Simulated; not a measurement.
Rough cost of magnetic runs on HfPt (Pm-3m), 1 thread of Arm Neoverse V1, on a shared host.

```yaml
crystal:
  lattice:
    - [3.23000, 0.00000, 0.00000]
    - [0.00000, 3.23000, 0.00000]
    - [0.00000, 0.00000, 3.23000]
  atoms:
    - { symbol: Hf, position: [0.00000, 0.00000, 0.00000] }
    - { symbol: Pt, position: [0.50000, 0.50000, 0.50000] }
```

| run | functional, mesh | k points solved | bands | iterations | wall time (s) | peak memory (GiB) |
| --- | --- | --- | --- | --- | --- | --- |
| PAW: field of 200 T on the spins | PBE, 10×10×10 | 56 | 27 | 16 | 10 | 0.36 |
| LAPW: field of 200 T on the spins | PBE, 10×10×10 | 56 | 51 | 18 | 95 | 0.62 |
| PAW: free moments from the typed start | PBE, 10×10×10 | 56 | 28 | 15 | 13 | 0.36 |
| LAPW: free moments | PBE, 10×10×10 | 56 | 52 | 18 | 100 | 0.64 |
| PAW: total moment held at 1.8 μB | PBE, 10×10×10 | 56 | 28 | 12 | 11 | 0.37 |
| LAPW: no spin polarisation | PBE, 10×10×10 | 56 | 51 | 10 | 35 | 0.45 |
| PAW: total moment held at 0.8 μB | PBE, 10×10×10 | 56 | 27 | 12 | 8.4 | 0.36 |
| LAPW: field of 1000 T on the spins | PBE, 10×10×10 | 56 | 51 | 18 | 94 | 0.62 |
| PAW: total moment held at 2.4 μB | PBE, 10×10×10 | 56 | 28 | 11 | 7.9 | 0.36 |

**Question.** Roughly how much dearer is an iteration by LAPW than by PAW among the runs with the first row's mesh and spin treatment (collinear)?

**Answer.** About 7 times (medians of wall time over iterations; times from a shared host are rough).
